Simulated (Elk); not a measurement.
Here is an Elk 11.2.3 (patched build) calculation.

File elk.in:

```
tasks
  0
  21

xctype
  20

rgkmax
  10.0

gmaxvr
  20.0

lmaxapw
  10

lmaxo
  10

nrmtscf
  1.5

nxlo
  2

lorbcnd
  .true.

nempty
  8

epspot
  1e-06

epsengy
  1e-05

maxscl
  120

stype
  3

swidth
  0.001837466

tforce
  .true.

plot1d
  8 80
  0.0 0.0 0.0
  0.0 0.5 0.0
  0.5 0.5 0.0
  0.0 0.0 0.0
  0.0 0.0 0.5
  0.0 0.5 0.5
  0.5 0.5 0.5
  0.0 0.0 0.5

sppath
  './'

avec
  8.62981229333 0.00000000000 0.00000000000
  0.00000000000 8.62981229333 0.00000000000
  0.00000000000 0.00000000000 8.45721604746

atoms
  2
  'Cs.in'
  1
  0.0000000000 0.0000000000 0.0000000000   0.000 0.000 0.000
  'I.in'
  1
  0.5000000000 0.5000000000 0.5000000000   0.000 0.000 0.000

ngridk
  5 5 5
```

File Cs.in:

```
 'Cs'                                       : spsymb
 'caesium'                                  : spname
  -55.0000                                  : spzn
   242271.8146                              : spmass
  0.269680E-06    2.8000    71.5422    700    : rminsp, rmt, rmaxsp, nrmt
  18                                        : nstsp
   1   0   1   2.00000  T                   : nsp, lsp, ksp, occsp, spcore
   2   0   1   2.00000  T
   2   1   1   2.00000  T
   2   1   2   4.00000  T
   3   0   1   2.00000  T
   3   1   1   2.00000  T
   3   1   2   4.00000  T
   3   2   2   4.00000  T
   3   2   3   6.00000  T
   4   0   1   2.00000  T
   4   1   1   2.00000  T
   4   1   2   4.00000  T
   4   2   2   4.00000  F
   4   2   3   6.00000  F
   5   0   1   2.00000  F
   5   1   1   2.00000  F
   5   1   2   4.00000  F
   6   0   1   1.00000  F
   1                                        : apword
    0.1500   0  F                           : apwe0, apwdm, apwve
   0                                        : nlx
  7    : nlorb
   0   2                                    : lorbl, lorbord
    0.1500   0  F                           : lorbe0, lorbdm, lorbve
    0.1500   1  F
   1   2                                    : lorbl, lorbord
    0.1500   0  F                           : lorbe0, lorbdm, lorbve
    0.1500   1  F
   2   2                                    : lorbl, lorbord
    0.1500   0  F                           : lorbe0, lorbdm, lorbve
    0.1500   1  F
   2   2                                    : lorbl, lorbord
    0.1500   0  F                           : lorbe0, lorbdm, lorbve
   -2.6912   0  T
   0   2                                    : lorbl, lorbord
    0.1500   0  F                           : lorbe0, lorbdm, lorbve
   -0.9872   0  T
   1   2                                    : lorbl, lorbord
    0.1500   0  F                           : lorbe0, lorbdm, lorbve
   -0.4810   0  T
   3   2
    0.5000   0  F
    0.5000   1  F
```

Contents of I.in:

```
 'I'                                        : spsymb
 'iodine'                                   : spname
  -53.0000                                  : spzn
   231332.6972                              : spmass
  0.274721E-06    2.6000    38.8784    600    : rminsp, rmt, rmaxsp, nrmt
  17                                        : nstsp
   1   0   1   2.00000  T                   : nsp, lsp, ksp, occsp, spcore
   2   0   1   2.00000  T
   2   1   1   2.00000  T
   2   1   2   4.00000  T
   3   0   1   2.00000  T
   3   1   1   2.00000  T
   3   1   2   4.00000  T
   3   2   2   4.00000  T
   3   2   3   6.00000  T
   4   0   1   2.00000  T
   4   1   1   2.00000  T
   4   1   2   4.00000  T
   4   2   2   4.00000  F
   4   2   3   6.00000  F
   5   0   1   2.00000  F
   5   1   1   2.00000  F
   5   1   2   3.00000  F
   1                                        : apword
    0.1500   0  F                           : apwe0, apwdm, apwve
   0                                        : nlx
   5                                        : nlorb
   0   2                                    : lorbl, lorbord
    0.1500   0  F                           : lorbe0, lorbdm, lorbve
    0.1500   1  F
   1   2                                    : lorbl, lorbord
    0.1500   0  F                           : lorbe0, lorbdm, lorbve
    0.1500   1  F
   2   2                                    : lorbl, lorbord
    0.1500   0  F                           : lorbe0, lorbdm, lorbve
    0.1500   1  F
   2   2                                    : lorbl, lorbord
    0.1500   0  F                           : lorbe0, lorbdm, lorbve
   -1.8184   0  T
   0   2                                    : lorbl, lorbord
    0.1500   0  F                           : lorbe0, lorbdm, lorbve
   -0.6456   0  T
```

Potentials or basis: APW+lo converged.

The run is started by

```sh
$ OMP_NUM_THREADS=2 elk
```

Predict the band gap along the path.

3.89 eV, indirect (least direct gap 3.96 eV).

Predict the band gap on the k mesh.

3.93 eV, indirect (least direct gap 3.96 eV).

Levels at the corners of the path, in eV from the valence-band top:
| point | band 16 | band 17 | band 18 | band 19 | band 20 | band 21 |
| --- | --- | --- | --- | --- | --- | --- |
| Γ | -0.17 | -0.17 | -0.08 | 3.89 | 4.08 | 4.14 |
| X | -1.66 | -0.36 | -0.23 | 5.13 | 6.50 | 6.69 |
| M | -0.92 | -0.92 | 0.00 | 4.17 | 4.98 | 6.18 |
| Γ | -0.17 | -0.17 | -0.08 | 3.89 | 4.08 | 4.14 |
| Z | -1.67 | -0.33 | -0.33 | 5.18 | 6.56 | 6.65 |
| R | -0.96 | -0.91 | -0.09 | 4.21 | 4.84 | 5.98 |
| A | -1.43 | -1.40 | -1.40 | 7.16 | 7.16 | 7.27 |
| Z | -1.67 | -0.33 | -0.33 | 5.18 | 6.56 | 6.65 |

Caveat: spin-orbit coupling is left out, which moves the levels of the heavy elements; some core charge leaks from the spheres.

Timing: the PBE band structure behind this (2 atoms in its input) needed 76 s of wall time on 2 threads of Arm Neoverse V1. The host was shared, so the time is rough.
